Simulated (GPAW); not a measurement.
# PbO (Litharge) (P4/nmm) in GPAW: equation of state

How stiff is PbO (Litharge) in PBE, and what volume does it want? The cell is scaled to several volumes.

Program: GPAW 26.7.0. These are calculated values, not measurements. Logs are shortened: lines on timing, memory, paths and dates and some standing lists are left out, and cuts for length are marked. The log counts tension as positive stress, the text compression.

## 1. The structure

It takes space group P4/nmm (No. 129, tetragonal). Conventional cell: a = 3.990 Å, b = 3.990 Å, c = 5.010 Å, α = 90.00°, β = 90.00°, γ = 90.00°. Pb (site symmetry 4mm) has 4 O at 2.33 Å as nearest neighbours. Around O (site symmetry -4m2) lie 4 Pb at 2.33 Å.

## 2. Equation of state, PBE

run.py reads:

```python
from ase.eos import EquationOfState
from ase.io import Trajectory, read
from ase.units import GPa
from gpaw import GPAW, PW

atoms = read('POSCAR')

traj = Trajectory('eos.traj', 'w')
volumes, energies = [], []
for x in [0.94, 0.96, 0.98, 1.0, 1.02, 1.04, 1.06]:
    a = atoms.copy()
    a.set_cell(atoms.cell * x**(1 / 3), scale_atoms=True)
    calc = GPAW(mode=PW(800),
                xc='PBE',
                kpts={'size': (7, 7, 6), 'gamma': True},
                occupations={'name': 'fermi-dirac', 'width': 0.05},
                nbands=33,
                convergence={'density': 1e-05, 'energy': 1e-05},
                maxiter=150,
                txt=f'eos-{x:.2f}.txt')
    a.calc = calc
    energies.append(a.get_potential_energy(force_consistent=True))
    volumes.append(a.get_volume())
    p = -a.get_stress()[:3].mean() / GPa
    calc.write(f'eos-{x:.2f}.gpw')
    traj.write(a)
    print(f'{x:.2f} {volumes[-1]:10.4f} A^3 {energies[-1]:14.6f} eV {p:9.3f} GPa', flush=True)

v0, e0, B = EquationOfState(volumes, energies, eos='birchmurnaghan').fit()
print(f'V0 = {v0:.4f} A^3, E0 = {e0:.6f} eV, B0 = {B / GPa:.2f} GPa')
```

POSCAR reads:

```
PbO
1.0
    3.9900000000      0.0000000000      0.0000000000
    0.0000000000      3.9900000000      0.0000000000
    0.0000000000      0.0000000000      5.0100000000
Pb O
2 2
Direct
    0.5000000000      0.0000000000      0.7600000000
    0.0000000000      0.5000000000      0.2400000000
    0.5000000000      0.5000000000      0.0000000000
    0.0000000000      0.0000000000      0.0000000000
```

Potentials or basis: GPAW PAW data sets (gpaw-data 1.2.1), pw.

Started as:

```bash
OMP_NUM_THREADS=1 python run.py
```

Log:

```text
__  _  _
 | _ |_)|_||  |
 |__||  | ||/\| - 26.7.0

Input parameters:
  mode=PW(ecut=800.0),
  convergence={'density': 1e-05, 'energy': 1e-05},
  kpts=MonkhorstPack(size=(7, 7, 6), gamma=True),
  maxiter=150,
  nbands=33,
  occupations=Occupations(name='fermi-dirac', width=0.05),
  xc=XC(name='PBE')

Diagonalizing LCAO Hamiltonian
Converting LCAO to pw mode
   .---------.
  /|         |
 * |         |
 | |  Pb     |
 | |         |
 | |         |
 |Pb---------.
 |/    O    /
 O---------*

Atoms  # Å, Bohr magnetons
|   | symbol |        x |        y |        z |    initial magnetic moments |
|---|--------|----------|----------|----------|-----------------------------|
| 0 |     Pb | 1.954274 | 0.000000 | 3.729872 | ( 0.0000,  0.0000,  0.0000) |
| 1 |     Pb | 0.000000 | 1.954274 | 1.177854 | ( 0.0000,  0.0000,  0.0000) |
| 2 |      O | 1.954274 | 1.954274 | 0.000000 | ( 0.0000,  0.0000,  0.0000) |
| 3 |      O | 0.000000 | 0.000000 | 0.000000 | ( 0.0000,  0.0000,  0.0000) |

Unit cell  # Å
| periodic |        x |        y |        z |  lengths |    angles |
|----------|----------|----------|----------|----------|-----------|
|      yes | 3.908549 | 0.000000 | 0.000000 | 3.908549 | 90.000000 |
|      yes | 0.000000 | 3.908549 | 0.000000 | 3.908549 | 90.000000 |
|      yes | 0.000000 | 0.000000 | 4.907726 | 4.907726 | 90.000000 |

Number of symmetries: 8
Symmetry operations  # r_c * U_cc + t_c -> r_c
|   | kind |            matrix            |
|---|------|------------------------------|
| 0 |  E   |  1, 0, 0,  0, 1, 0,  0, 0, 1 |
| 1 |  σ   |  1, 0, 0,  0,-1, 0,  0, 0, 1 |
| 2 |  C2  |  0, 1, 0,  1, 0, 0,  0, 0,-1 |
| 3 |  S4  |  0, 1, 0, -1, 0, 0,  0, 0,-1 |
| 4 |  S4  |  0,-1, 0,  1, 0, 0,  0, 0,-1 |
| 5 |  C2  |  0,-1, 0, -1, 0, 0,  0, 0,-1 |
| 6 |  σ   | -1, 0, 0,  0, 1, 0,  0, 0, 1 |
| 7 |  C2  | -1, 0, 0,  0,-1, 0,  0, 0, 1 |

BZ-sampling:
  Number of BZ points: 294
  Number of IBZ points: 40

  Monkhorst-Pack size: [7, 7, 6]
  Monkhorst-Pack shift: [0.0, 0.0, 0.08333333333333333]

K-points  # in reciprocal-cell coordinates
|     |                                coordinates |     weight |
|-----|--------------------------------------------|------------|
|   0 | (  0.00000000,   0.00000000,   0.00000000) | 0.00340136 |
|   1 | (  0.00000000,   0.00000000,   0.16666667) | 0.00680272 |
|   2 | (  0.00000000,   0.00000000,   0.33333333) | 0.00680272 |
|   3 | (  0.00000000,   0.00000000,   0.50000000) | 0.00340136 |
|   4 | (  0.14285714,   0.00000000,   0.00000000) | 0.01360544 |
|   5 | (  0.14285714,   0.00000000,   0.16666667) | 0.02721088 |
|   6 | (  0.14285714,   0.00000000,   0.33333333) | 0.02721088 |
|   7 | (  0.14285714,   0.00000000,   0.50000000) | 0.01360544 |
|   8 | (  0.14285714,   0.14285714,   0.00000000) | 0.01360544 |
|   9 | (  0.14285714,   0.14285714,   0.16666667) | 0.02721088 |
| ... |                                            |            |
|  39 | (  0.42857143,   0.42857143,   0.50000000) | 0.01360544 |

Plane wave coefficients: 3879
Cutoff: 800.0 eV

Spin-components: 1 (collinear spins)
Bands:           33
Projectors:      22
Spin-degeneracy: 2
Datatype:        complex128

Density:
  Valence electrons: 40.0
  Components: 1
  Grid points: [27 27 35]
  Charge: 0.0  # |e|

Potential:
  Grid points: [27 27 35]

species:
  Pb:
    name:    Lead
    Z:       82.0
    valence: 14
    core:    68
    charge:  0.0  # [|e|]
    compensation charges:
      type: gauss
      rc: 0.38  # [Å]
      lmax: 2
    cutoffs:
      filter: 2.36  # [Å]
      core: 2.43  # [Å]
    projectors
    | kind |    occ | energy [eV] | rcut [Å] |
    |------|--------|-------------|----------|
    |   6s |  2.000 |     -11.969 |    1.259 |
    |   6p |  2.000 |      -3.506 |    1.275 |
    |   5d | 10.000 |     -21.211 |    1.217 |
    |    s |        |      15.243 |    1.259 |
    |    p |        |      23.705 |    1.275 |
    |    d |        |       6.001 |    1.217 |

    Using partial waves for Pb as LCAO basis

  O:
    name:    Oxygen
    Z:       8.0
    valence: 6
    core:    2
    charge:  0.0  # [|e|]
    compensation charges:
      type: gauss
      rc: 0.21  # [Å]
      lmax: 2
    cutoffs:
      filter: 1.17  # [Å]
      core: 0.83  # [Å]
    projectors
    | kind |    occ | energy [eV] | rcut [Å] |
    |------|--------|-------------|----------|
    |   2s |  2.000 |     -23.961 |    0.688 |
    |   2p |  4.000 |      -9.029 |    0.598 |
    |    s |        |       3.251 |    0.688 |
    |    p |        |      18.182 |    0.598 |
    |    d |        |       0.000 |    0.619 |

    Using partial waves for O as LCAO basis

Reference energy: -1138630.631331  # eV

eigensolver:
  PPCG
  Converge bands: occupied
  niter=2

density mixing:
  MSR1-Mixer
  Pratt-step length: 0.05
  Maximum mixing coefficient: 0.75
  Old densities: 10
  SVD Regularization: 0.005
  Good broyden scale: 1.0
  Trust region scale: 1.0
  Backstep threshold: 4.0
  History deletion threshold: 6.0
  Fourier metric: weight=20.0, sigma=0.015

occupation numbers:
  Fermi-Dirac:
    width: 0.0500  # eV

poisson solver:
  ecut: 6400.0  # eV

xc functional:
  name: PBE with 2 nearest neighbor stencil

convergence criteria:
- Maximum integral of absolute [dens]ity change: 1e-05 electrons / valence electron
- Maximum [total energy] change in last 3 cyles: 1e-05 eV / valence electron
- Maximum integral of absolute [eigenst]ate change: 4e-08 eV^2 / valence electron
maximum number of iterations: 150

SCF iterations
|iter     | |      energy | eigst |  dens |
|---------|-|-------------|-------|-------|
|iter:   1| |  -26.235478 | +0.12 |       |
|iter:   2| |  -24.923270 | -1.22 | -0.98 |
|iter:   3| |  -22.284387 | -0.66 | -1.04 |
|iter:   4| |  -22.260431 | -2.65 | -1.52 |
|iter:   5| |  -22.261087 | -2.69 | -1.74 |
|iter:   6| |  -22.261769 | -3.73 | -2.50 |
|iter:   7| |  -22.261927 | -4.82 | -3.02 |
|iter:   8| |  -22.261892c| -5.28 | -3.29 |
|iter:   9| |  -22.261892c| -6.40 | -3.81 |
|iter:  10| |  -22.261893c| -7.34 | -4.47 |
|iter:  11| |  -22.261893c| -7.51c| -4.82 |
|iter:  12| |  -22.261893c| -8.11c| -5.65c|

Converged in 12 steps
Energy contributions relative to reference atoms: (reference = -1138630.631331)

Energy contributions:
  Kinetic:          54.834218
  Coulomb:         -51.648899
  Zero:              0.163378
  External:          0.000000
  Xc:              -25.610590
  Entropy:          -0.000000
  Spinorbit:         0.000000
  ----------------------------
  Free energy:     -22.261893
  Extrapolated:    -22.261893

dipole moment: (-27.361995, -27.361995, -27.580227)  # |e|*Ang

Fermi level: 7.115
Eigenvalues  # (at kpt = [0.000, 0.000, 0.000])
| band index |      eig [eV] | occ [0-2] |
|------------|---------------|-----------|
|          0 |       -12.471 |     2.000 |
|        ... |               |           |
|         12 |        -0.934 |     2.000 |
|         13 |        -0.410 |     2.000 |
|         14 |         1.754 |     2.000 |
|         15 |         1.754 |     2.000 |
|         16 |         4.458 |     2.000 |
|         17 |         4.499 |     2.000 |
[... 8 lines left out ...]
|         26 |        13.957 |     0.000 |
|         27 |        14.480 |     0.000 |
|        ... |               |           |
|         32 |        23.055 |     0.000 |

Gap: 1.278 eV
Transition (v -> c):
  (s=0, k=0, n=19, [0.00, 0.00, 0.00]) -> (s=0, k=36, n=20, [0.43, 0.43, 0.00])
Direct/indirect transitions are different
Direct gap: 2.437 eV
Transition at: (s=0, k=1, n=19, [0.00, 0.00, 0.17])

Stress tensor  # eV/Ang^3
|         x |         y |         z |
|-----------|-----------|-----------|
| -0.055455 |  0.000000 |  0.000000 |
|  0.000000 | -0.055455 |  0.000000 |
|  0.000000 |  0.000000 | -0.044375 |

# Writing to eos-0.94.gpw (mode='')
```

stdout:

```text
0.94    74.9741 A^3     -22.261893 eV     8.293 GPa
0.96    76.5693 A^3     -22.333858 eV     6.058 GPa
0.98    78.1645 A^3     -22.384760 eV     4.055 GPa
1.00    79.7597 A^3     -22.416786 eV     2.260 GPa
1.02    81.3549 A^3     -22.431772 eV     0.648 GPa
1.04    82.9501 A^3     -22.431599 eV    -0.798 GPa
1.06    84.5453 A^3     -22.417761 eV    -2.096 GPa
V0 = 82.1249 A^3, E0 = -22.433501 eV, B0 = 74.63 GPa
```

Wall time 14 min (1 thread of Arm Neoverse V1, shared host); peak memory 0.61 GiB.

What came out:

| Property | Result |
| --- | --- |
| Equilibrium volume | 20.53 Å³/atom |
| Bulk modulus at fixed shape and positions | 75 GPa |
| Pressure derivative of the bulk modulus | 4.5 |

Energy against volume, from the lowest point:
| volume (Å³/atom) | energy (meV/atom) |
| --- | --- |
| 18.744 | 42.47 |
| 19.142 | 24.48 |
| 19.541 | 11.75 |
| 19.940 | 3.75 |
| 20.339 | 0.00 |
| 20.738 | 0.04 |
| 21.136 | 3.50 |

Caveat: the cell was scaled at fixed shape and fractional positions, which overstates the stiffness of a crystal with free parameters, most of all of layers and chains. The run has no spin-orbit coupling, so splittings on Pb are missing.
